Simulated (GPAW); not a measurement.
Crystal: Co.

```
Co
1.0
     2.47200    0.00000    0.00000
    -1.23600    2.14081    0.00000
     0.00000    0.00000    4.02114
Co
2
Direct
  0.66667 0.33333 0.75000
  0.33333 0.66667 0.25000
```

| Item | Value |
| --- | --- |
| Program | GPAW 26.7.0 |
| Task | relaxation of cell and atoms |
| Functional | PBEsol |
| Dispersion | D3 |
| Potentials or basis | PAW data sets generated in the run's folder for this functional |
| Cutoff | 600 eV |
| Basis | pw |
| k mesh | 9 × 9 × 5 |
| Occupations | fermi-dirac, width 0.05 eV |
| Spin | collinear spin, ferromagnetic start |
| Starting moments | [2.0, 2.0] μB |

At the start: pressure -11.8 GPa; volume 10.64 Å³/atom.

How do energy, volume and symmetry change on relaxing?

Over 6 steps the energy falls by 14.4 meV/atom and the volume is 10.14 Å³/atom (-4.7 %); space group P6_3/mmc (No. 194, to 0.05 Å); moment 3.03 μB per cell.

Step by step:
| step | energy change (eV) | largest force (eV/Å) | pressure (GPa) | volume (Å³) |
| --- | --- | --- | --- | --- |
| 1 | 0.0000 | 0.0001 | -11.76 | 21.28 |
| 2 | -0.0186 | 0.0000 | -7.97 | 20.93 |
| 3 | -0.0281 | 0.0000 | 0.61 | 20.24 |
| 4 | -0.0287 | 0.0000 | -0.01 | 20.28 |
| 5 | -0.0288 | 0.0000 | -0.05 | 20.29 |
| 6 | -0.0288 | 0.0000 | -0.03 | 20.28 |

Final structure:
```
Co
1.0
     2.43564    0.00000    0.00000
    -1.21782    2.10932    0.00000
     0.00000    0.00000    3.94802
Co
2
Direct
  0.66667 0.33333 0.75000
  0.33333 0.66667 0.25000
```

Caveat: each step starts from the last one's moments, so a moment once lost doesn't come back; the real-space grid changes only in steps as the cell moves; pairwise dispersion overbinds metals, which lowers pressure and volume.

Run time: the PBEsol+D3 cell relaxation behind this (2 atoms in its input) took 2.8 min on one thread of Intel Xeon Platinum 8488C (Sapphire Rapids). The host was shared, so the time is rough.
